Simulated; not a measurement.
**An input for ZnCdGa4S8**

```yaml
crystal:
  lattice:
    - [5.510507, 0.0, 0.0]
    - [0.0, 5.510507, 0.0]
    - [0.0, 0.0, 10.4121]
  atoms:
    - { symbol: Zn, position: [0.5, 0.5, 0.5] }
    - { symbol: Cd, position: [0.0, 0.0, 0.0] }
    - { symbol: Ga, position: [0.5, 0.5, 0.0] }
    - { symbol: Ga, position: [0.0, 0.0, 0.5] }
    - { symbol: Ga, position: [0.0, 0.5, 0.253584] }
    - { symbol: Ga, position: [0.5, 0.0, 0.746416] }
    - { symbol: S, position: [0.243735, 0.755095, 0.372549] }
    - { symbol: S, position: [0.732934, 0.268823, 0.862416] }
    - { symbol: S, position: [0.756265, 0.244905, 0.372549] }
    - { symbol: S, position: [0.267066, 0.731177, 0.862416] }
    - { symbol: S, position: [0.731177, 0.732934, 0.137584] }
    - { symbol: S, position: [0.244905, 0.243735, 0.627451] }
    - { symbol: S, position: [0.268823, 0.267066, 0.137584] }
    - { symbol: S, position: [0.755095, 0.756265, 0.627451] }
kpoints:
  mp_grid: { grid: [5, 5, 3] }
scf:
  occupations: { method: fermi_dirac, width: 0.02 }
  max_iter: 60
hamiltonian:
  xc: b3-lyp
  pseudopotentials: { kind: paw }
output:
  forces: true
  stress: true
  populations: true
  efg:
    quadrupole_moments_barn: { Zn: 0.122, Ga: 0.107, S: -0.0694 }
    contact_densities: true
```

```sh
dft run input.yaml --threads 1 --pin off --max-ram 2560MiB --backend cpu --events-out ev --progress --plain --runs-dir out
```

Task: Does this calculation finish, and if not, why?

Result: The input was rejected before any iteration. The input holds an unknown functional. The program says:

```
Error: YAML parse error: error: line 27 column 7: hamiltonian.xc: unknown variant `b3-lyp`, expected one of `lda`, `lda-pw`, `pw92`, `pbe`, `pbesol`, `rpbe`, `revpbe`, `blyp`, `pbe0`, `revpbe0`, `b3lyp`, `b3lyp5`, `hse06`, `wpbeh`, `hiss`, `lc_wpbe`, `cam_b3lyp`, `hf`, `r2scan`, `r2scanh`, `r2scan0`, `r2scan50`
  --> <input>:27:7
   |
25 |   max_iter: 60
26 | hamiltonian:
27 |   xc: b3-lyp
   |       ^ hamiltonian.xc: unknown variant `b3-lyp`, expected one of `lda`, `lda-pw`, `pw92`, `pbe`, `pbesol`, `rpbe`, `revpbe`, `blyp`, `pbe0`, `revpbe0`, `b3lyp`, `b3lyp5`, `hse06`, `wpbeh`, `hiss`, `lc_wpbe`, `cam_b3lyp`, `hf`, `r2scan`, `r2scanh`, `r2scan0`, `r2scan50`
28 |   pseudopotentials: { kind: paw }
29 | output:
   |
```

Against a sound input the change was `hamiltonian.xc`: pbe → b3-lyp; `scf.max_iter`: not typed → 60.

With the sound settings the run converges and gives V_zz (10²¹ V/m²) Zn 1.95 (η 0.00), Cd 2.29 (η 0.00), Ga3 -1.41 (η 0.00), Ga4 1.15 (η 0.00), Ga5 -0.84 (η 0.59), S7 -10.86 (η 0.38), among others; a site carries the number of its first atom in the input. Without spin–orbit coupling (the program notes it for Cd) the gradients can shift by some per cent, and by up to a factor of two, as the program warns.
